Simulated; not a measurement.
# Ta2C (001): surface energy and levels

Aim: for Ta2C, cut the (001) surface, relax it and get its surface energy and levels.

Program: an electronic-structure code. Level of theory: DFT PBE, scalar-relativistic, plane waves, PAW. These are calculated values, not measurements.

1 further run of the same task is left out (set aside as unsound or not needed).

## (1) The structure to begin with

Symmetry: P-3m1, No. 164, trigonal system. Conventional cell: a = 3.122 Å, b = 3.122 Å, c = 4.962 Å, α = 90.00°, β = 90.00°, γ = 120.00°. Ta (site symmetry 3m) is surrounded by 3 C at 2.20 Å. C (site symmetry -3m) has 6 Ta at 2.20 Å as nearest neighbours.

Coordinates:

```
CELL_PARAMETERS angstrom
3.12161 0.00000 0.00000
-1.56081 2.70339 0.00000
0.00000 0.00000 4.96161
ATOMIC_POSITIONS crystal
Ta 0.33333 0.66667 0.25289
Ta 0.66667 0.33333 0.74711
C 0.00000 0.00000 0.00000
```

It is the result of an earlier relaxation at this level (volume 13.96 Å³/atom; gap on the mesh: none (metal)).

## (2) Bulk reference on the slab's mesh

The input, input.yaml:

```yaml
crystal:
  lattice:
    - [3.1216111271, 0.0, 0.0]
    - [-1.5608055636, 2.7033945368, 0.0]
    - [0.0, 0.0, 4.9616081978]
  atoms:
    - { symbol: Ta, position: [0.3333333333, 0.6666666667, 0.2528875979] }
    - { symbol: Ta, position: [0.6666666667, 0.3333333333, 0.7471124021] }
    - { symbol: C, position: [0.0, 0.0, 0.0] }
basis:
  ecutwfc: 420
kpoints:
  mp_grid: { grid: [12, 12, 7] }
hamiltonian:
  xc: pbe
scf:
  occupations: { method: gaussian, width: 0.1 }
output:
  forces: true
  stress: true
  eigenvalues: true
```

Command:

```bash
$ dft run input.yaml --threads 2 --pin off --max-ram 5120MiB --backend cpu --events-out ev --progress --plain --runs-dir out
```

Output:

```text
Warning: RAYON_NUM_THREADS=2 ignored (pool sized by the plan → 2); use --threads N
Engine: dft, aarch64-unknown-linux-gnu
Pseudopotentials: kind: paw
Pseudopotential: Ta, paw, valence charge 13, recommended cutoff 420 eV (normal), Ta.paw
Pseudopotential: C, paw, valence charge 4, recommended cutoff 420 eV (normal), C.paw
Functional definition: PBE
  parameter kappa = 0.804
  parameter beta = 0.06672455060314922
  exchange = pbe_x(kappa = kappa, mu = beta*pi^2/3)
  correlation = pbe_c(beta = beta)
Crystal: 3 atoms, lattice volume = 41.871 Å³
Basis set: ecut = 420 eV, 809 PW (Γ), exchange–correlation on 48×48×72 points (8 copies of the dense FFT grid, shifted against one another)
Bands: 19, of which v1, the nominal top of the filled ones, is band 15 counted from 1 (14 counted from 0)
Symmetry: 12 space group operations
Space group: P-3m1 (ITA 164), of the structure as read, at distance tolerance 3.5e-5 Å
k-points: 112 of 1008
Non-local potential: Ta, projectors of the file, l = 0: 3, l = 1: 2, l = 2: 2, l = 3: 1
Non-local potential: C, projectors of the file, l = 0: 2, l = 1: 2, l = 2: 1
PAW form: soft (Blöchl's): semilocal exchange-correlation on the pseudo side does not see the compensation charge
PAW one-centre angular grid: Ta, 590 points (default); XC on 64 Gauss nodes
PAW one-centre angular grid: C, 110 points (default); XC on 64 Gauss nodes
Initial density: superposition of atomic densities (neutral atoms: chi_scale 0, normalization atom), corrected by the library's trained network
Initial wavefunctions: pseudopotential atomic-orbital guess
Functional: x = pbe(κ = 0.804, μ = 0.2195149727645171), c = pbe(β = 0.06672455060314922)
SCF iter   1: F=—  HF=-20117.303465 eV  |F-HF|=—  |Δ(HF+E_count)|=         —  Δρ=7.79e-3  dr2=2.60e-2  ethr=1.77e-3  ⟨swp⟩=5.2  Hψ=9694  notcnv=0
preconditioner: auto → Kerker (q_TF=auto, 2.581 Å⁻¹)  [metal: Δε(μ)=0.046 eV  Ē_g=7.118 eV  σ=0.100 eV  W_gap=0.25  n_scr=10 (ndim 8)  ℏωp=21.5 eV  f_vac=0.000  D(μ)=0.72/eV (n_scr^D=2)]
SCF iter   2: F=—  HF=-20117.298058 eV  |F-HF|=—  |Δ(HF+E_count)|=   5.41e-3  Δρ=3.53e-3  dr2=4.34e-3  ethr=8.65e-5  ⟨swp⟩=1.2  Hψ=3047  notcnv=0
SCF iter   3: F=—  HF=-20117.297350 eV  |F-HF|=—  |Δ(HF+E_count)|=   7.09e-4  Δρ=1.27e-3  dr2=7.02e-4  ethr=1.45e-5  ⟨swp⟩=2.1  Hψ=2393  notcnv=0
SCF iter   4: F=—  HF=-20117.297210 eV  |F-HF|=—  |Δ(HF+E_count)|=   1.40e-4  Δρ=1.40e-4  dr2=9.46e-6  ethr=2.34e-6  ⟨swp⟩=2.0  Hψ=2477  notcnv=0
SCF iter   5: F=—  HF=-20117.297210 eV  |F-HF|=—  |Δ(HF+E_count)|=   8.78e-8  Δρ=3.62e-5  dr2=5.09e-7  ethr=3.15e-8  ⟨swp⟩=2.0  Hψ=2847  notcnv=0
SCF iter   6: F=-20117.297210 eV  HF=-20117.297210 eV  |F-HF|=2.20e-9  |Δ(HF+E_count)|=   1.05e-7  Δρ=5.59e-6  dr2=1.08e-8  ethr=3.33e-10  ⟨swp⟩=5.8  Hψ=9482  notcnv=0
SCF 1 converged in 6 iterations: F = -20117.297210 eV  dr2 = 1.08e-8
SCF converged after 6 iterations
Free energy (F): -20117.297210 eV
Harris-Foulkes:  -20117.297210 eV  (|F-HF|=2.20e-9)
Internal energy: -20117.293647 eV  (E = F + TS)
E sigma→0 (E₀):  -20117.295428 eV
Entropy (-TS):   -0.003563 eV (-1.188 meV/atom)
Fermi energy:    18.291172 eV
--- Per-component energies (eV) ---
  E_band       = -199.077520
  E_kinetic    = 820.319661
  E_local      = -1200.858327  (includes V_loc(G=0)·N_el)
  E_nonlocal   = 54.543967
  E_hartree    = 414.263223
  E_xc         = -486.065877
  E_vxc        = -469.080302  (∫ρ·V_xc dr)
  E_paw        = -16892.166432  (= ΣΔE_a)
  E_vpaw       = -232.528142  (= ΣTr[D̂ρ^β])
  E_aug_tail   = 0.000285  (compensation charges beyond the density's cutoff)
  E_ewald      = -2827.330147
  E_smearing   = -0.003563  (= −TS)
  E_closure    = 0.000000  (closes the sum)
  Σ components = -20117.297210   (vs F -20117.297210, Δ=0.00e0)
--- Forces (eV/Å), atoms counted from 1 ---
  atom   1  Ta     0.00000000    -0.00000000    -0.05180411
  atom   2  Ta    -0.00000000     0.00000000     0.05180411
  atom   3  C      0.00000000    -0.00000000    -0.00000000
  max |Σ_I F_I| component: 1.85e-17 eV/Å
--- Stress (GPa, compression-positive) ---
        0.096916       0.000000       0.000000
        0.000000       0.096916      -0.000000
        0.000000      -0.000000      -0.093881
  P = ⅓ Tr σ = 0.0333 GPa (0.333 kbar)
--- Band table (eV; the first three rows and the last of 112) ---
  k-point 0: bands = ["-49.6218", "-49.5580", "-16.5755", "-15.9308", "-15.9308", "-15.8238", "-15.8238", "-15.7414", "5.3111", "11.4959", "14.7049", "14.7049", "15.1536", "18.2629", "18.7615", "18.7615", "19.3599", "19.3599", "20.5664"]
  k-point 1: bands = ["-49.6186", "-49.5612", "-16.5368", "-15.9257", "-15.9257", "-15.8290", "-15.8290", "-15.7852", "5.3916", "11.3409", "14.6543", "14.6543", "15.2985", "18.0306", "18.5767", "18.5767", "19.5605", "19.5605", "20.8776"]
  k-point 2: bands = ["-49.6098", "-49.5700", "-16.4274", "-15.9111", "-15.9111", "-15.9061", "-15.8437", "-15.8437", "5.5846", "10.9919", "14.5506", "14.5506", "15.6911", "17.5170", "18.2349", "18.2349", "20.1898", "20.1898", "21.4126"]
  k-point 111: bands = ["-49.5520", "-49.5520", "-16.4060", "-16.4060", "-16.3148", "-16.2453", "-15.8967", "-15.8967", "7.2303", "12.5933", "12.5933", "14.1468", "16.6559", "17.0574", "17.0574", "19.6469", "20.6276", "20.6276", "23.1278"]
```

It took 2 s on 2 threads of Arm Neoverse V2, shared host; peak memory 0.35 GiB.

The bulk reference has the slab's in-plane cell, mesh and smearing. Its energy with the smearing taken to zero: -6705.7651 eV/atom.

## (3) Cutting the (001) slab

Miller indices refer to the conventional cell of the relaxed bulk, P-3m1 (No. 164): a = 3.122 Å, b = 3.122 Å, c = 4.962 Å, α = 90.00°, β = 90.00°, γ = 120.00°.

Cut from the relaxed bulk: a (001) slab, 12.4 Å thick as cut, with 15 Å of vacuum; its outer planes are Ta (top) and Ta (bottom).

The slab as cut. Layers, bottom to top:

| plane | atoms per cell | height over the lowest (Å) |
| --- | --- | --- |
| 1 | Ta | 0.00 |
| 2 | C | 1.25 |
| 3 | Ta | 2.51 |
| 4 | Ta | 4.96 |
| 5 | C | 6.22 |
| 6 | Ta | 7.47 |
| 7 | Ta | 9.92 |
| 8 | C | 11.18 |
| 9 | Ta | 12.43 |

## (4) The slab as cut, atoms at the bulk's places

A dipole layer in the vacuum cancels the field that periodic copies would set up if the slab's two faces differ.

The input, input.yaml:

```yaml
crystal:
  lattice:
    - [3.1216111271, 0.0, 0.0]
    - [-1.5608055636, 2.7033945368, 0.0]
    - [0.0, 0.0, 27.4326747538]
  atoms:
    - { symbol: Ta, position: [0.6666666667, 0.3333333333, 0.2733965998] }
    - { symbol: C, position: [0.0, 0.0, 0.3191350919] }
    - { symbol: Ta, position: [0.3333333333, 0.6666666667, 0.3648735841] }
    - { symbol: Ta, position: [0.6666666667, 0.3333333333, 0.4542615078] }
    - { symbol: C, position: [0.0, 0.0, 0.5] }
    - { symbol: Ta, position: [0.3333333333, 0.6666666667, 0.5457384922] }
    - { symbol: Ta, position: [0.6666666667, 0.3333333333, 0.6351264159] }
    - { symbol: C, position: [0.0, 0.0, 0.6808649081] }
    - { symbol: Ta, position: [0.3333333333, 0.6666666667, 0.7266034002] }
basis:
  ecutwfc: 420
kpoints:
  mp_grid: { grid: [12, 12, 1] }
hamiltonian:
  xc: pbe
scf:
  occupations: { method: gaussian, width: 0.1 }
output:
  forces: true
  eigenvalues: true
efield:
  axis: 3
  dipole_correction: true
  ramp_width: 0.04
```

Command:

```bash
$ dft run input.yaml --threads 2 --pin off --max-ram 5120MiB --backend cpu --events-out ev --progress --plain --runs-dir out
```

Output:

```text
Warning: RAYON_NUM_THREADS=2 ignored (pool sized by the plan → 2); use --threads N
Engine: dft, aarch64-unknown-linux-gnu
Pseudopotentials: kind: paw
Pseudopotential: Ta, paw, valence charge 13, recommended cutoff 420 eV (normal), Ta.paw
Pseudopotential: C, paw, valence charge 4, recommended cutoff 420 eV (normal), C.paw
Functional definition: PBE
  parameter kappa = 0.804
  parameter beta = 0.06672455060314922
  exchange = pbe_x(kappa = kappa, mu = beta*pi^2/3)
  correlation = pbe_c(beta = beta)
Crystal: 9 atoms, lattice volume = 231.503 Å³
Basis set: ecut = 420 eV, 4519 PW (Γ), exchange–correlation on 48×48×384 points (8 copies of the dense FFT grid, shifted against one another)
Bands: 54, of which v1, the nominal top of the filled ones, is band 45 counted from 1 (44 counted from 0)
Symmetry: 6 space group operations
k-points: 19 of 144 (time reversal used)
Non-local potential: Ta, projectors of the file, l = 0: 3, l = 1: 2, l = 2: 2, l = 3: 1
Non-local potential: C, projectors of the file, l = 0: 2, l = 1: 2, l = 2: 1
PAW form: soft (Blöchl's): semilocal exchange-correlation on the pseudo side does not see the compensation charge
PAW one-centre angular grid: Ta, 590 points (default); XC on 64 Gauss nodes
PAW one-centre angular grid: C, 110 points (default); XC on 64 Gauss nodes
Initial density: superposition of atomic densities (neutral atoms: chi_scale 0, normalization atom), corrected by the library's trained network
Initial wavefunctions: pseudopotential atomic-orbital guess
Functional: x = pbe(κ = 0.804, μ = 0.2195149727645171), c = pbe(β = 0.06672455060314922)
SCF iter   1: F=—  HF=-60348.985973 eV  |F-HF|=—  |Δ(HF+E_count)|=         —  Δρ=9.18e-3  dr2=5.37e0  ethr=1.77e-3  p=0.000 e·Å  D=3.57e-14 V/Å  ΔV_dip=-0.00 eV  dr2_dipole=3.03e-6  V_vac-E_F(+/−)=5.60/5.60 eV  ⟨swp⟩=7.9  Hψ=4860  notcnv=0
efield: sawtooth ramp at fractional position 0.9800 (placed from the atoms, in the widest stretch of the axis that holds none; the zero of the levels goes with the place), width 0.0400; the density the first Hamiltonian is built on has a dipole p = 0.000 e·Å; the dipole correction subtracts the counter field D = 3.57e-14 V/Å, which shifts the + side's vacuum level by -0.00 eV against the − side's; the planar-averaged density in the ramp window peaks in size at 1.1e-4 e/Å³
preconditioner: auto → LDOS  [metal: Δε(μ)=0.033 eV  Ē_g=6.394 eV  σ=0.100 eV  W_gap=0.18  n_scr=26 (ndim 8)  ℏωp=15.8 eV  f_vac=0.402  D(μ)=4.58/eV (n_scr^D=16)  β→1.0]
SCF iter   2: F=—  HF=-60348.861181 eV  |F-HF|=—  |Δ(HF+E_count)|=   1.25e-1  Δρ=7.39e-3  dr2=2.73e-1  ethr=1.77e-3  p=0.000 e·Å  D=1.56e-4 V/Å  ΔV_dip=-0.00 eV  dr2_dipole=1.21e-4  V_vac-E_F(+/−)=4.76/4.77 eV  ⟨swp⟩=3.1  Hψ=1752  notcnv=0  defer=47
SCF iter   3: F=—  HF=-60348.833871 eV  |F-HF|=—  |Δ(HF+E_count)|=   2.73e-2  Δρ=4.18e-3  dr2=8.71e-2  ethr=3.03e-4  p=0.000 e·Å  D=2.33e-5 V/Å  ΔV_dip=-0.00 eV  dr2_dipole=6.83e-6  V_vac-E_F(+/−)=4.89/4.89 eV  ⟨swp⟩=2.6  Hψ=1554  notcnv=0  defer=47
SCF iter   4: F=—  HF=-60348.817816 eV  |F-HF|=—  |Δ(HF+E_count)|=   1.61e-2  Δρ=6.04e-4  dr2=1.72e-3  ethr=9.67e-5  p=0.000 e·Å  D=1.86e-5 V/Å  ΔV_dip=-0.00 eV  dr2_dipole=2.75e-6  V_vac-E_F(+/−)=4.86/4.86 eV  ⟨swp⟩=2.1  Hψ=1602  notcnv=0  defer=39
SCF iter   5: F=—  HF=-60348.817588 eV  |F-HF|=—  |Δ(HF+E_count)|=   2.28e-4  Δρ=3.18e-4  dr2=3.25e-4  ethr=1.91e-6  p=0.000 e·Å  D=9.21e-6 V/Å  ΔV_dip=-0.00 eV  dr2_dipole=4.39e-7  V_vac-E_F(+/−)=4.84/4.84 eV  ⟨swp⟩=2.9  Hψ=1655  notcnv=0  defer=39
SCF iter   6: F=—  HF=-60348.817645 eV  |F-HF|=—  |Δ(HF+E_count)|=   5.69e-5  Δρ=1.27e-4  dr2=8.02e-5  ethr=3.62e-7  p=0.000 e·Å  D=1.73e-7 V/Å  ΔV_dip=-0.00 eV  dr2_dipole=2.30e-9  V_vac-E_F(+/−)=4.83/4.83 eV  ⟨swp⟩=2.0  Hψ=1379  notcnv=0  defer=39
SCF iter   7: F=—  HF=-60348.817646 eV  |F-HF|=—  |Δ(HF+E_count)|=   1.20e-6  Δρ=4.54e-5  dr2=6.68e-6  ethr=8.91e-8  p=-0.000 e·Å  D=-9.31e-7 V/Å  ΔV_dip=0.00 eV  dr2_dipole=9.46e-9  V_vac-E_F(+/−)=4.82/4.82 eV  ⟨swp⟩=2.0  Hψ=1382  notcnv=0  defer=39
SCF iter   8: F=—  HF=-60348.817648 eV  |F-HF|=—  |Δ(HF+E_count)|=   2.39e-6  Δρ=1.39e-5  dr2=4.63e-7  ethr=7.42e-9  p=-0.000 e·Å  D=-3.97e-7 V/Å  ΔV_dip=0.00 eV  dr2_dipole=1.07e-9  V_vac-E_F(+/−)=4.82/4.82 eV  ⟨swp⟩=2.5  Hψ=1579  notcnv=0  defer=39
SCF iter   9: F=-60348.817649 eV  HF=-60348.817648 eV  |F-HF|=9.03e-8  |Δ(HF+E_count)|=   2.20e-7  Δρ=4.30e-6  dr2=4.03e-8  ethr=1.11e-10  p=-0.000 e·Å  D=-1.51e-7 V/Å  ΔV_dip=0.00 eV  dr2_dipole=2.60e-11  V_vac-E_F(+/−)=4.82/4.82 eV  ⟨swp⟩=15.7  Hψ=5456  notcnv=0
SCF 1 converged in 9 iterations: F = -60348.817649 eV  dr2 = 4.03e-8
SCF converged after 9 iterations
Free energy (F): -60348.817649 eV
Harris-Foulkes:  -60348.817648 eV  (|F-HF|=9.03e-8)
Internal energy: -60348.792698 eV  (E = F + TS)
E sigma→0 (E₀):  -60348.805173 eV
Entropy (-TS):   -0.024950 eV (-2.772 meV/atom)
Fermi energy:    7.792462 eV
Dipole field:    D = 0.000006 V/Å  (p = 0.000008 e·Å, saw-weighted, corrected)
Work function:   Φ+ = 4.8189 eV   Φ− = 4.8191 eV
Levels:          The Fermi level and band energies are counted from a zero that moves with the ramp; work functions are not
--- Per-component energies (eV) ---
  E_band       = -1535.312741
  E_kinetic    = 2455.129466
  E_local      = -89408.588568  (includes V_loc(G=0)·N_el)
  E_nonlocal   = 163.594264
  E_hartree    = 43676.584694
  E_xc         = -1454.336996
  E_vxc        = -1402.089394  (∫ρ·V_xc dr)
  E_paw        = -50675.809627  (= ΣΔE_a)
  E_vpaw       = -696.542835  (= ΣTr[D̂ρ^β])
  E_aug_tail   = 0.000883  (compensation charges beyond the density's cutoff)
  E_efield     = 0.000000  (sawtooth field / dipole correction)
  E_vefield    = 0.000000  (∫n·V_field dr)
  E_ewald      = 34894.633185
  E_smearing   = -0.024950  (= −TS)
  E_closure    = -0.000000  (closes the sum)
  Σ components = -60348.817649   (vs F -60348.817649, Δ=0.00e0)
--- Forces (eV/Å), atoms counted from 1 ---
  atom   1  Ta     0.00000000     0.00000000     0.56479384
  atom   2  C     -0.00000000    -0.00000000    -0.20607027
  atom   3  Ta    -0.00000000    -0.00000000    -0.51450237
  atom   4  Ta     0.00000000     0.00000000     0.28149342
  atom   5  C     -0.00000000    -0.00000000    -0.00000117
  atom   6  Ta    -0.00000000    -0.00000000    -0.28149220
  atom   7  Ta     0.00000000     0.00000000     0.51450174
  atom   8  C      0.00000000     0.00000000     0.20606836
  atom   9  Ta     0.00000000    -0.00000000    -0.56479399
  max |Σ_I F_I| component: 2.64e-6 eV/Å
--- Band table (eV; the first three rows and the last of 19) ---
  k-point 0: bands = ["-60.3055", "-60.3055", "-60.0481", "-60.0465", "-59.9860", "-59.9567", "-27.1376", "-27.1284", "-26.8472", "-26.6275", "-26.4811", "-26.4811", "-26.4810", "-26.4810", "-26.4269", "-26.3427", "-26.3427", "-26.3359", "-26.3359", "-26.2724", "-26.2724", "-26.2320", "-26.2320", "-26.2115", "-5.0324", "-4.8900", "-4.6960", "0.4176", "0.7412", "1.0117", "4.0826", "4.0826", "4.1427", "4.1427", "4.2598", "4.2598", "4.9381", "5.4397", "6.0205", "6.7998", "7.1770", "7.3504", "7.6586", "7.6821", "7.6821", "7.9346", "7.9346", "8.2498", "8.2498", "9.1016", "9.1016", "9.6136", "9.6136", "10.3239"]
  k-point 1: bands = ["-60.3032", "-60.3032", "-60.0456", "-60.0442", "-59.9836", "-59.9551", "-27.1271", "-27.1195", "-26.8388", "-26.6322", "-26.5233", "-26.5141", "-26.4908", "-26.4907", "-26.4414", "-26.3819", "-26.3595", "-26.3528", "-26.3443", "-26.3096", "-26.2822", "-26.2594", "-26.2365", "-26.2094", "-4.9108", "-4.7843", "-4.6058", "0.6206", "0.9371", "1.2054", "3.6911", "3.7746", "3.8402", "4.1053", "4.1735", "4.3025", "5.2387", "5.5415", "6.1163", "6.6748", "7.1171", "7.3078", "7.5092", "7.5445", "7.7935", "7.8326", "7.9187", "8.0829", "8.4326", "8.7550", "8.9279", "9.4432", "9.4902", "10.1664"]
  k-point 2: bands = ["-60.2971", "-60.2971", "-60.0388", "-60.0377", "-59.9769", "-59.9508", "-27.0997", "-27.0959", "-26.8186", "-26.6726", "-26.6271", "-26.5855", "-26.5172", "-26.5172", "-26.5061", "-26.4809", "-26.4333", "-26.3892", "-26.3803", "-26.3669", "-26.3090", "-26.3069", "-26.2508", "-26.2162", "-4.5840", "-4.5009", "-4.3640", "1.1598", "1.4550", "1.7257", "2.8920", "3.1079", "3.2970", "4.1496", "4.2246", "4.3701", "5.3233", "5.5549", "6.1468", "6.4419", "6.7935", "6.9128", "6.9461", "7.0831", "7.4502", "8.1865", "8.3455", "8.4370", "8.5406", "8.9113", "9.0716", "9.3222", "9.4705", "9.9686"]
  k-point 18: bands = ["-60.2676", "-60.2676", "-60.0064", "-60.0064", "-59.9374", "-59.9374", "-26.9879", "-26.9879", "-26.9090", "-26.9070", "-26.8853", "-26.8853", "-26.7790", "-26.7463", "-26.7463", "-26.7217", "-26.6601", "-26.6601", "-26.6589", "-26.5625", "-26.4423", "-26.4423", "-26.3285", "-26.3285", "-3.2623", "-3.2553", "-3.1764", "2.2200", "2.2200", "2.3350", "2.3350", "2.4995", "2.4995", "3.7600", "3.8365", "3.9648", "5.5179", "5.9590", "6.1861", "6.1861", "6.4860", "6.4860", "7.2069", "7.2069", "7.6084", "7.7071", "9.7925", "10.0796", "10.0796", "10.3505", "10.3505", "10.7806", "10.7806", "10.8478"]
```

It took 11 s on 2 threads of Arm Neoverse V2, shared host; peak memory 0.53 GiB.

This gives work function 4.82 eV.

(Part 1 of 2 ends here.)
